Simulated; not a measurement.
EuMg2Sb2

Method: r²SCAN, scalar-relativistic; collinear spin; PAW, 500 eV, 8×8×4 k-mesh, Gaussian smearing of 0.05 eV. The datasets are the program's generated set soft_2.

```
CELL_PARAMETERS angstrom
4.70456 0.00000 0.00000
-2.35228 4.07426 0.00000
0.00000 0.00000 7.71447
ATOMIC_POSITIONS crystal
Eu 0.00000 0.00000 0.00000
Mg 0.33333 0.66667 0.62987
Mg 0.66667 0.33333 0.37013
Sb 0.66667 0.33333 0.74711
Sb 0.33333 0.66667 0.25289
```

The chain of runs began from a cell as deposited in COD, expanded in volume.

Magnetic state: ferromagnetic, site spin moments Eu 6.93 μB.

The cell has space group P-3m1 (read at 0.01 Å). In it the stress is -0.07, -0.07, -0.04, 0.00, 0.00, 0.00 GPa and the largest force component 0.007 eV/Å. Each change below starts from this cell, without further relaxation. Stress is in GPa, positive in compression, in the order xx, yy, zz, yz, xz, xy; energies are counted from the cell above.

Q: One atom was moved along a Cartesian axis, and these forces appeared. Which atom, and about how far?
```
atom  Fx (eV/Å)     Fy      Fz
 Eu1      0.000  0.000   0.068
 Mg2      0.000  0.000   0.184
 Mg3      0.000  0.000   0.076
 Sb4      0.000  0.000   0.133
 Sb5      0.000  0.000  -0.461
```

A: Atom 5 (Sb) is moved by 0.08 Å along z; the energy changes by 18.4 meV per cell.

Q: What stress follows from an engineering strain of 3 % in zz, atoms carried along?

A: -0.63, -0.63, -2.34, 0.00, 0.00, 0.00 GPa; the energy changes by 34.1 meV per cell. The gap on the mesh goes from 0.05 eV (close to the smearing width) to 0.17 eV.
```tsv
atom	Fx (eV/Å)	Fy	Fz
Eu1	0.000	0.000	0.000
Mg2	0.000	0.000	-0.067
Mg3	0.000	0.000	0.067
Sb4	0.000	0.000	-0.136
Sb5	0.000	0.000	0.136
```
The change of the stress over the strain gives a clamped-atom stiffness of about 77 GPa for this component, a secant value that lies under the elastic constant in tension and over it in compression, by several per cent for each per cent of strain.
In a harmonic crystal the energy would rise by V(½Cε² − σ₀ε), with σ₀ the stress of the unstrained cell, = 33.1 meV, close to the run's value; the rest has the sign of the anharmonic part, which a secant stiffness overstates.

Q: All atoms and the cell are disturbed at random:
```xyz
5
Lattice="4.6475 0.0272 0.0120 -2.3002 4.0283 0.0051 0.0196 0.0211 7.7788" Properties=species:S:1:pos:R:3 pbc="T T T"
Eu    0.0364    0.0064    0.0435
Mg    0.0113    2.6519    4.8781
Mg    2.2803    1.5016    2.8677
Sb    2.3682    1.3015    5.8537
Sb    0.0378    2.6916    1.9488
```
Give the energy change, the stress and the forces.

A: 104.7 meV per cell; stress 1.93, 0.39, -0.50, -0.46, 0.11, -0.63 GPa. The gap on the mesh goes from 0.05 eV (close to the smearing width) to zero (metallic).
```
atom  Fx (eV/Å)      Fy      Fz
 Eu1     -0.065  -0.088  -0.255
 Mg2      0.076   0.050   0.139
 Mg3      0.479  -0.620   0.278
 Sb4     -0.103   0.197  -0.276
 Sb5     -0.387   0.460   0.114
```

Semilocal functionals without a U place occupied f levels too high and empty ones too low, so gaps that touch them come out too small. For elements this heavy, spin–orbit coupling would shift levels and gaps; it isn't included here. The run wasn't fully tested for a lower electronic state. Site moments are of spin, integrated over atomic spheres. Spin–orbit coupling shifts the heavy anion's p levels by more than this gap and may close it. No antiparallel order was tried.

Run times: 4 timed runs behind this (inputs of 5 atoms) took 29 s to 2.8 min of wall time each, on 4 threads of Arm Neoverse V2. Launch command: `dft run input.yaml --threads 4 --pin off --max-ram 7168MiB --backend cpu --events-out ev --progress --plain --runs-dir out`. The hosts were shared with other jobs. The program was a development build.
